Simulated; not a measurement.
LaC2:

```
CELL_PARAMETERS angstrom
-1.96700 1.96700 3.28600
1.96700 -1.96700 3.28600
1.96700 1.96700 -3.28600
ATOMIC_POSITIONS crystal
La 0.00000 0.00000 0.00000
C 0.59700 0.59700 0.00000
C 0.40300 0.40300 0.00000
```

```yaml
Program: an electronic-structure code
Task: relaxation of cell and atoms
Functional: revPBE
Potentials_or_basis: built-in PAW
Cutoff: "420 eV (not typed: the program's choice for these potentials)"
k_mesh: 10 × 10 × 10
Occupations: fermi-dirac, width 0.05 eV
Spin: no spin polarisation
```

At the start: volume 16.95 Å³/atom.

Question: How do energy, volume and symmetry change on relaxing?

Answer: It ends after 7 steps and the volume is 17.43 Å³/atom (+2.8 %); space group I4/mmm (No. 139, to 0.05 Å).

Step by step:
| step | energy change (eV) | largest force (eV/Å) | volume (Å³) |
| --- | --- | --- | --- |
| 1 | 0.0000 | 1.4723 | 50.86 |
| 2 | -0.0249 | 0.1830 | 52.46 |
| 3 | -0.0255 | 0.0200 | 52.28 |
| 4 | -0.0256 | 0.0008 | 52.26 |
| 5 | -0.0273 | 0.0007 | 52.26 |
| 6 | -0.0273 | 0.0000 | 52.29 |
| 7 | -0.0273 | 0.0000 | 52.29 |

Final structure:
```xyz
3
Lattice="-1.9902 1.9902 3.3001 1.9902 -1.9902 3.3001 1.9902 1.9902 -3.3001" Properties=species:S:1:pos:R:3 pbc="T T T"
La    0.0000    0.0000    0.0000
C     0.0000    0.0000    3.9495
C     0.0000    0.0000    2.6506
```

Caveat: the plane-wave basis is chosen anew once the cell has moved, so the energies of steps on either side of that aren't comparable; the PAW data sets come from PBE, with cores solved anew for the run's functional, which leaves a small shift of forces and pressure.

Run time: the revPBE cell relaxation behind this (3 atoms in its input) took 6.3 s of wall time on 2 threads of AMD EPYC 9R45 (Zen 5), with a peak memory of 0.46 GiB. Command: `dft run input.yaml --threads 2 --pin off --max-ram 5632MiB --backend cpu --events-out ev --progress --plain --runs-dir out`. The host was shared, and the program was a development build.
